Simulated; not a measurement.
Input and output of a relaxation of cell and atoms on ZnGa2Te4 (I-4) from a database structure (a PAW code, r2SCAN). It starts from the PBE relaxation's end cell.

```yaml
crystal:
  lattice:
    - [-3.0325830117, 3.0325830117, 6.0106087509]
    - [3.0325830117, -3.0325830117, 6.0106087509]
    - [3.0325830117, 3.0325830117, -6.0106087509]
  atoms:
    - { symbol: Zn, position: [0.0, 0.0, 0.0] }
    - { symbol: Ga, position: [0.5, 0.5, 0.0] }
    - { symbol: Ga, position: [0.25, 0.75, 0.5] }
    - { symbol: Te, position: [0.4001754155, 0.8975548699, 0.0309769421] }
    - { symbol: Te, position: [0.1024451301, 0.1334220722, 0.5026205455] }
    - { symbol: Te, position: [0.6308015266, 0.5998245845, 0.4973794545] }
    - { symbol: Te, position: [0.8665779278, 0.3691984734, 0.9690230579] }
kpoints:
  mp_grid: { grid: [6, 6, 6] }
hamiltonian:
  xc: r2scan
scf:
  occupations: { method: fermi_dirac, width: 0.02 }
relax:
  f_tol: 0.005
  cell: {}
```

The output follows, shortened, with numbered blanks.
```
Pseudopotential: Zn, paw, valence charge 12, recommended cutoff 500 eV (meta_gga)
Pseudopotential: Ga, paw, valence charge 13, recommended cutoff 500 eV (meta_gga)
Pseudopotential: Te, paw, valence charge 16, recommended cutoff 500 eV (meta_gga)
Functional definition: r2SCAN
Crystal: 7 atoms, lattice volume = 221.108 Å³
[1]
[2]
Symmetry: 4 space group operations
Space group: I-4 (ITA 82)
k-points: 36 of 216 (time reversal used)
preconditioner: auto → Resta (q_TF=auto, 2.398 Å⁻¹)  ε∞=3.3  [insulator: Δε(μ)=1.396 eV  σ=0.020 eV  ℏωp=19.7 eV]
relax step 1: F+E_penalty+E_count = -38888.75944362 eV  max|allowed force component| = 1.605e-1 eV/Å  Δτ_max = 0.0000 Å  P = -1.415 GPa  Ω = 221.108 Å³
--- Relaxed structure (5 steps of the walk, 4 accepted, 1 SCFs on fresh bases) ---
[3]
```

Task: What stood in the gaps? They hold the relaxed structure, cutoff and plane waves at Γ, the band count.

Result:
```
[1]
Basis set: ecut = 500 eV, 5629 PW (Γ)
[2]
Bands: 62, of which v1, the nominal top of the filled ones, is band 51 counted from 1 (50 counted from 0)
[3]
  F+E_penalty+E_count = -38888.79413844 eV   max|allowed force component| = 5.378e-4 eV/Å
  cell:  # Å, volume = 215.4434 Å³
    - [-3.008508, 3.008508, 5.950736]
    - [3.008508, -3.008508, 5.950736]
    - [3.008508, 3.008508, -5.950736]
  atoms:
    - { symbol: Zn, position: [0.000000, 0.000000, 0.000000] }
    - { symbol: Ga, position: [0.500000, 0.500000, 0.000000] }
    - { symbol: Ga, position: [0.250000, 0.750000, 0.500000] }
    - { symbol: Te, position: [0.397542, 0.894393, 0.026892] }
    - { symbol: Te, position: [0.105607, 0.132499, 0.503148] }
    - { symbol: Te, position: [0.629350, 0.602458, 0.496852] }
    - { symbol: Te, position: [0.867501, 0.370650, 0.973108] }
```
The trailing digits, and the zero of the energies, depend on the potentials and thresholds.

Run as `dft run input.yaml --threads 4 --pin off --max-ram 5529MiB --backend cpu --events-out ev --progress --plain --runs-dir out`. Wall time 110 s on 4 threads of Arm Neoverse V2, with other jobs on the host; peak host memory 1.4 GiB.

The values are computed, spin-unpolarised, and not measurements.

No spin-orbit coupling is included; it can move band edges with weight on the heavy atoms by tenths of an eV.
